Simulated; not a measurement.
**Sb: stress in a strained cell**

Sb is deformed so: z strained by +1 % at fixed volume. What stress and forces result, by LAPW, PAW and all-electron datasets made for the crystal?

Method: DFT r²SCAN, scalar-relativistic.

1 further run of the same task is left out (it didn't finish).

### Step 1. The structure to begin with

It takes space group Im-3m (No. 229, cubic). The conventional cell has a = 3.743 Å, b = 3.743 Å, c = 3.743 Å, α = 90.00°, β = 90.00°, γ = 90.00°. Sb (site symmetry m-3m) has 8 Sb at 3.24 Å as nearest neighbours.

As a file:

```cif
data_structure
_symmetry_space_group_name_H-M 'P 1'
_symmetry_Int_Tables_number 1
_cell_length_a 3.2413
_cell_length_b 3.2413
_cell_length_c 3.2413
_cell_angle_alpha 109.471
_cell_angle_beta 109.471
_cell_angle_gamma 109.471
_cell_volume 26.21
loop_
_atom_site_label
_atom_site_type_symbol
_atom_site_fract_x
_atom_site_fract_y
_atom_site_fract_z
_atom_site_occupancy
Sb1 Sb 0.00000 0.00000 0.00000 1
```

### Step 2. The deformed structure

Space group Im-3m before, I4/mmm after.

### Step 3. All-electron LAPW

Contents of input.yaml:

```yaml
crystal:
  lattice:
    - [-1.8620537774, 1.8620537774, 1.8900542952]
    - [1.8620537774, -1.8620537774, 1.8900542952]
    - [1.8620537774, 1.8620537774, -1.8900542952]
  atoms:
    - { symbol: Sb, position: [0.0, 0.0, 0.0] }
kpoints:
  mp_grid: { grid: [12, 12, 12] }
scf:
  occupations: { method: fermi_dirac, width: 0.08 }
hamiltonian:
  xc: r2scan
  pseudopotentials: { kind: all_electron, lapw: { basis_error: 0.00025 } }
output:
  forces: true
  stress: true
  eigenvalues: true
```

On the command line:

```sh
$ dft run input.yaml --threads 1 --pin off --max-ram 2048MiB --backend cpu --events-out ev --progress --plain --runs-dir out
```

Standard output (excerpt; [...] marks lines left out):

```text
LAPW: plane waves up to 7.280 Å⁻¹, error target 2.5e-4 eV per atom; small_component_spin mean_spin; Sb in spheres of 1.621 Å, 23 of its electrons in bands, Dirac shells []
[...]
Pseudopotentials: kind: all_electron
Pseudopotential: Sb, LAPW, valence charge 23, Koelling and Harmon's equation, gaussian nucleus
Functional definition: r2SCAN
[...]
Crystal: 1 atoms, lattice volume = 26.213 Å³
Basis set: ecut = 201.936176084105 eV, 177 PW (Γ), exchange–correlation at level 3
Bands: 16, of which v1, the nominal top of the filled ones, is band 12 counted from 1 (11 counted from 0)
Symmetry: 16 space group operations
Space group: I4/mmm (ITA 139), of the structure as read, at distance tolerance 3.0e-5 Å
k-points: 163 of 1728
[...]
SCF iter   1: F=—  HF=-176392.070666 eV  |F-HF|=—  |Δ(HF+E_count)|=         —  Δρ=5.95e-3  dr2=5.15e-3  dr2_τ=6.77e-4  ethr=2.24e-5  ⟨swp⟩=3.8  Hψ=19020  notcnv=0
[...]
the basis was enlarged: its passes take 1.2 MiB over the memory plan, 1 of 1 planned eigensolver slots
[...]
the estimated basis errors exceed what lapw.basis_error allows. The state is to be solved again on a larger basis, with plane waves up to 305.237 eV (201.936 eV so far)
[...]
the basis was enlarged: its passes take 1.2 MiB over the memory plan, 1 of 1 planned eigensolver slots
[...]
SCF iter   2: F=-176392.092089 eV  HF=-176392.092087 eV  |F-HF|=1.87e-6  |Δ(HF+E_count)|=   4.31e-6  Δρ=2.38e-5  dr2=1.65e-8  dr2_τ=2.54e-9  ethr=2.05e-10  ⟨swp⟩=3.7  Hψ=8054  notcnv=0
[...]
the run goes on from the SCF that solved its state again
SCF converged after 10 iterations
Free energy (F): -176392.092089 eV
[...]
E sigma→0 (E₀):  -176392.086453 eV
Entropy (-TS):   -0.011271 eV (-11.271 meV/atom)
Fermi energy:    15.036486 eV
[...]
--- Forces (eV/Å), atoms counted from 1 ---
  atom   1  Sb    -0.00000000     0.00000000    -0.00000000
[...]
--- Stress (GPa, compression-positive) ---
        2.060043       0.000000       0.000000
        0.000000       2.060043      -0.000000
        0.000000      -0.000000       1.676248
  P = ⅓ Tr σ = 1.9321 GPa (19.321 kbar)
--- Band table (eV; the first three rows and the last of 163) ---
  k-point 0: bands = ["-133.2941", "-85.1680", "-85.1680", "-85.1655", "-15.1361", "-15.1361", "-15.1350", "-15.0537", "-15.0480", "1.3392", "20.9695", "21.0389", "21.0389", "26.7324", "26.7324", "27.0393"]
[...]
```

It took 14 s on 1 thread, shared host.

In short: pressure 1.93 GPa; no gap.

### Step 4. PAW with frozen cores

Edit input.yaml of step 3 so:

```diff
@@ -13,3 +13,3 @@
   xc: r2scan
-  pseudopotentials: { kind: all_electron, lapw: { basis_error: 0.00025 } }
+  pseudopotentials: { kind: paw }
 output:
@@ -18 +18,2 @@
   eigenvalues: true
+  efg: { contact_densities: true }
```

On the command line:

```sh
$ dft run input.yaml --threads 1 --pin off --max-ram 2048MiB --backend cpu --events-out ev --progress --plain --runs-dir out
```

Standard output (excerpt; [...] marks lines left out):

```text
Sb: output.efg is read without spin–orbit coupling, which moves field gradients at and beside such atoms by some per cent and up to a factor of two; PAW files take it under magnetization.noncollinear and magnetization.spin_orbit
[...]
Pseudopotentials: kind: paw
Pseudopotential: Sb, paw, valence charge 15, recommended cutoff 500 eV (meta_gga)
[... 1 set-up line as earlier in the session ...]
[...]
Crystal: 1 atoms, lattice volume = 26.213 Å³
Basis set: ecut = 500 eV, 675 PW (Γ), exchange–correlation on 96×96×96 points (64 copies of the dense FFT grid, shifted against one another)
Bands: 12, of which v1, the nominal top of the filled ones, is band 8 counted from 1 (7 counted from 0)
[... 2 set-up lines as earlier in the session ...]
k-points: 163 of 1728
[...]
SCF converged after 6 iterations
Free energy (F): -6498.780527 eV
[...]
E sigma→0 (E₀):  -6498.774893 eV
Entropy (-TS):   -0.011267 eV (-11.267 meV/atom)
Fermi energy:    11.999180 eV
[...]
--- Forces (eV/Å), atoms counted from 1 ---
  atom   1  Sb     0.00000000     0.00000000     0.00000000
[...]
--- Stress (GPa, compression-positive) ---
        2.049137       0.000000      -0.000000
        0.000000       2.049137      -0.000000
        0.000000       0.000000       1.665338
  P = ⅓ Tr σ = 1.9212 GPa (19.212 kbar)
--- PAW observables at the nuclei: V_zz in 10²¹ V/m², potentials from the cell's mean, atoms counted from 1 ---
  atom   1  Sb V_zz =    -0.560394   η = 0.0000   by run symmetry: allowed
            electrostatic potential = -8412.366730 V   contact ρ = 1349296.025197 e/Å³
--- Band table (eV; the first three rows and the last of 163) ---
  k-point 0: bands = ["-18.1426", "-18.1426", "-18.1416", "-18.0599", "-18.0539", "-1.7002", "17.9373", "18.0066", "18.0066", "23.6510", "23.6510", "23.9559"]
[...]
```

Run time: 3 s. Hardware: 1 thread, shared host.

In short: pressure 1.92 GPa; no gap; Vzz Sb -0.56 (η = 0.00) (10²¹ V/m²).

### Step 5. All-electron PAW on datasets made for the crystal

Edit input.yaml of step 4 so:

```diff
@@ -13,3 +13,3 @@
   xc: r2scan
-  pseudopotentials: { kind: paw }
+  pseudopotentials: { kind: all_electron, datasets: crystal }
 output:
```

On the command line:

```sh
$ dft run input.yaml --threads 1 --pin off --max-ram 2048MiB --backend cpu --events-out ev --progress --plain --runs-dir out
```

Standard output (excerpt; [...] marks lines left out):

```text
[...]
Sb: output.efg is read without spin–orbit coupling, which moves field gradients at and beside such atoms by some per cent and up to a factor of two; PAW files take it under magnetization.noncollinear and magnetization.spin_orbit
[...]
[... 1 set-up line as earlier in the session ...]
Pseudopotential: Sb, paw, valence charge 15, recommended cutoff 240 eV (normal), Koelling and Harmon's equation, gaussian nucleus
[... 1 set-up line as earlier in the session ...]
[...]
Crystal: 1 atoms, lattice volume = 26.213 Å³
Basis set: ecut = 240 eV, 225 PW (Γ), exchange–correlation on 72×72×72 points (27 copies of the dense FFT grid, shifted against one another)
Bands: 12, of which v1, the nominal top of the filled ones, is band 8 counted from 1 (7 counted from 0)
[... 2 set-up lines as earlier in the session ...]
k-points: 163 of 1728
[...]
In the spheres:  the bands' charges fall short by 6.2e-7 e at most (sound up to 1e-3)
Fermi energy:    15.036493 eV
[...]
  The terms above E_closure are by the made datasets' own strengths, without shells solved beside the bands.
--- Forces (eV/Å), atoms counted from 1 ---
  atom   1  Sb     0.00000000    -0.00000000    -0.00000000
[...]
--- Stress (GPa, compression-positive) ---
        2.060949       0.000000       0.000000
        0.000000       2.060949       0.000000
        0.000000       0.000000       1.676829
  P = ⅓ Tr σ = 1.9329 GPa (19.329 kbar)
--- PAW observables at the nuclei: V_zz in 10²¹ V/m², potentials from the cell's mean, atoms counted from 1 ---
  atom   1  Sb V_zz =    -0.590689   η = 0.0000   by run symmetry: allowed
            electrostatic potential = -8412.296583 V   contact ρ = 1347746.871994 e/Å³
--- Band table (eV; the first three rows and the last of 163) ---
  k-point 0: bands = ["-15.1362", "-15.1362", "-15.1350", "-15.0537", "-15.0481", "1.3393", "20.9697", "21.0391", "21.0391", "26.7323"]
[...]
```

It took 6.2 s on 1 thread, shared host.

Result: pressure 1.93 GPa; no gap; Vzz Sb -0.59 (η = 0.00) (10²¹ V/m²).

### Step 6. Side by side

Stress (GPa, compression positive):

| method | xx | yy | zz | yz | xz | xy |
| --- | --- | --- | --- | --- | --- | --- |
| LAPW | 2.06 | 2.06 | 1.68 | 0.00 | 0.00 | 0.00 |
| PAW | 2.05 | 2.05 | 1.67 | 0.00 | 0.00 | 0.00 |
| crystal datasets | 2.06 | 2.06 | 1.68 | 0.00 | 0.00 | 0.00 |

| method | pressure (GPa) | Vzz Sb (10²¹ V/m²) | SCF cycles, all passes | time |
| --- | --- | --- | --- | --- |
| LAPW | 1.93 | – | 10 | 14 s |
| PAW | 1.92 | -0.56 | 6 | 3 s |
| crystal datasets | 1.93 | -0.59 | 9 | 6.2 s |

### Step 7. Summary of results

```
                                 quantity                                           value
                                 pressure  LAPW 1.93, PAW 1.92, crystal datasets 1.93 GPa
largest shear or deviatoric stress (LAPW)                                        0.26 GPa
```

What this shows: The largest part of the stress beyond the pressure is 0.26 GPa in size, in the zz component. No run of the undeformed cell stands beside it, so the pressure holds what the given cell had before the change. PAW: stress within 0.01 GPa of LAPW. Crystal datasets: stress within 0.01 GPa of LAPW. Spin-orbit coupling is left out, though the cell holds Sb; in elements this heavy it can shift bands and gaps by tenths of an eV.
